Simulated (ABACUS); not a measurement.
A run of ABACUS 3.10.1 is set up as follows.

run_abacus.py

```python
"""ABACUS run from a structure file: ASE reads it, the script writes STRU, KPT and INPUT."""
import re
import subprocess
from ase.io import read
from ase.units import Bohr

atoms = read("POSCAR")
atoms = atoms[(-atoms.numbers).argsort(kind="stable")]  # ABACUS lists atoms element by element
pseudo = {'In': 'In_ONCV_PBE-1.2.upf', 'P': 'P_ONCV_PBE-1.2.upf'}
orbital = {}
magmoms = None
kmesh = [5, 5, 3]
params = {
    'suffix': 'InP',
    'calculation': 'scf',
    'basis_type': 'pw',
    'pseudo_dir': './',
    'symmetry': 1,
    'dft_functional': 'pbe',
    'ecutwfc': 71,
    'pseudo_rcut': 7,
    'nspin': 1,
    'nbands': 22,
    'ks_solver': 'dav',
    'smearing_method': 'fd',
    'smearing_sigma': 0.00367493,
    'scf_thr': 1e-08,
    'scf_nmax': 100,
    'mixing_type': 'broyden',
    'mixing_beta': 0.7,
    'cal_force': 1,
    'cal_stress': 1,
    'kpar': 4,
}

symbols = atoms.get_chemical_symbols()
elements = list(dict.fromkeys(symbols))
lines = ["ATOMIC_SPECIES"] + [f"{e} {atoms.get_masses()[symbols.index(e)]:.4f} {pseudo[e]}" for e in elements]
if orbital:
    lines += ["", "NUMERICAL_ORBITAL"] + [orbital[e] for e in elements]
lines += ["", "LATTICE_CONSTANT", f"{1 / Bohr:.10f}", "", "LATTICE_VECTORS"]
lines += [" ".join(f"{x:.10f}" for x in v) for v in atoms.cell]
lines += ["", "ATOMIC_POSITIONS", "Direct"]
for e in elements:
    lines += ["", e, "0.0", str(symbols.count(e))]
    for i, p in enumerate(atoms.get_scaled_positions(wrap=False)):
        if symbols[i] == e:
            mag = "" if magmoms is None else " mag " + " ".join(str(x) for x in (magmoms[i] if isinstance(magmoms[i], list) else [magmoms[i]]))
            lines.append(" ".join(f"{x:.10f}" for x in p) + " 1 1 1" + mag)
open("STRU", "w").write("\n".join(lines) + "\n")
open("KPT", "w").write("K_POINTS\n0\nGamma\n%d %d %d 0 0 0\n" % tuple(kmesh))
open("INPUT", "w").write("INPUT_PARAMETERS\n" + "".join(f"{k:<20s}{v}\n" for k, v in params.items()))

done = subprocess.run(['mpirun', '-np', '4', 'abacus'])
if done.returncode:
    raise SystemExit(done.returncode)
log = open("OUT.InP/running_scf.log").read()
print("final energy (eV):", re.findall(r"FINAL_ETOT_IS (\S+)", log))
```

POSCAR

```
InP
1.0
    4.1681106533      0.0000000000      0.0000000000
   -2.0840553266      3.6096897115      0.0000000000
    0.0000000000      0.0000000000      6.8399900700
In P
2 2
Direct
    0.3333333333      0.6666666667      0.0001962500
    0.6666666667      0.3333333333      0.5001962500
    0.3333333333      0.6666666667      0.3748047500
    0.6666666667      0.3333333333      0.8748047500
```

Potentials or basis: SG15 ONCV 1.2 PBE, plane waves.

The run is started by

```console
$ OMP_NUM_THREADS=1 python run_abacus.py > log
```

Question: Predict the pressure.

Answer: 1.9 GPa.

Question: What does it give for the largest force?

Answer: 0.008 eV/Å.

Question: What does it give for the band gap on the k mesh?

Answer: 0.65 eV, direct.

Stress tensor (GPa, compression positive):
```
1.97 0.00 0.00
0.00 1.97 0.00
0.00 0.00 1.84
```

Caveat: spin-orbit coupling is left out, which moves the levels of the heavy elements. Expect the measured gap to be larger: semilocal functionals such as PBE lack the derivative discontinuity.

Cost: the PBE single point behind this (4 atoms in its input) took 11 s of wall time on 4 MPI ranks of Intel Xeon Platinum 8488C (Sapphire Rapids). The host was shared with other jobs, which can slow a run.
